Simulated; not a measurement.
# How far is PAW off for LaTl₃?

```xyz
4
Lattice="4.8619 0.0000 0.0000 0.0000 4.8619 0.0000 0.0000 0.0000 4.8619" Properties=species:S:1:pos:R:3 pbc="T T T"
La    0.0000    0.0000    0.0000
Tl    0.0000    2.4310    2.4310
Tl    2.4310    2.4310    0.0000
Tl    2.4310    0.0000    2.4310
```

Atom numbers follow the list: La1, Tl2, Tl3, Tl4.

The cell is the one relaxed in the Materials Project (mp-2001), not relaxed further here; entries there can be hypothetical.

No spin–orbit coupling, which matters for the heavy atoms here.

Levels of theory: DFT, PBE, PAW with the program's default frozen-core files, scalar-relativistic; DFT, PBE, all-electron PAW with datasets made for the crystal, scalar-relativistic; DFT, PBE, all-electron LAPW, scalar-relativistic.

For PAW: a Γ-centred 8×8×8 k mesh, Fermi–Dirac smearing of 0.03 eV, cutoff 420 eV, no spin polarisation. The crystal-made all-electron datasets (AE datasets) take a cutoff of 260 eV at this cell. LAPW targets a basis error of 1 meV/atom. The runs share mesh, smearing and spin set-up. Plane-wave (PAW) pressures include the program's estimate of the Pulay term.

Stress and pressure are positive in compression.

Spin–orbit coupling is left out, which moves gradients at and beside heavy atoms by some per cent and at worst by a factor of two.

In a metal, gradients converge slowly with the k mesh: the values move by tens of per cent from one mesh to another, at times in sign, so only the comparison on one mesh counts.

Levels count from the Fermi level.

```csv
quantity,PAW,AE datasets,LAPW
pressure (GPa),1.17,1.19,1.19
highest filled level at X (eV),-0.719,-0.720,-0.720
lowest empty level at X (eV),1.219,1.232,1.232
highest filled level at Γ (eV),-0.874,-0.874,-0.874
lowest empty level at Γ (eV),1.356,1.374,1.374
highest filled level at R (eV),-1.230,-1.231,-1.231
lowest empty level at R (eV),1.703,1.726,1.726
field gradient Vzz at Tl2 (10²¹ V/m²),25.10,25.05,–
```

PAW's pressure differs from the LAPW value by -0.02 GPa. Datasets made for the crystal and LAPW share parts of one code, so their agreement isn't an independent check.

Cost: 3 timed runs behind this (inputs of 4 atoms) took 32 s to 2.6 min of wall time each, on one thread (processor not recorded). Launch command: `dft run input.yaml --threads 1 --pin off --max-ram 4096MiB --backend cpu --events-out ev --progress --plain --runs-dir out`. The program was a development build.
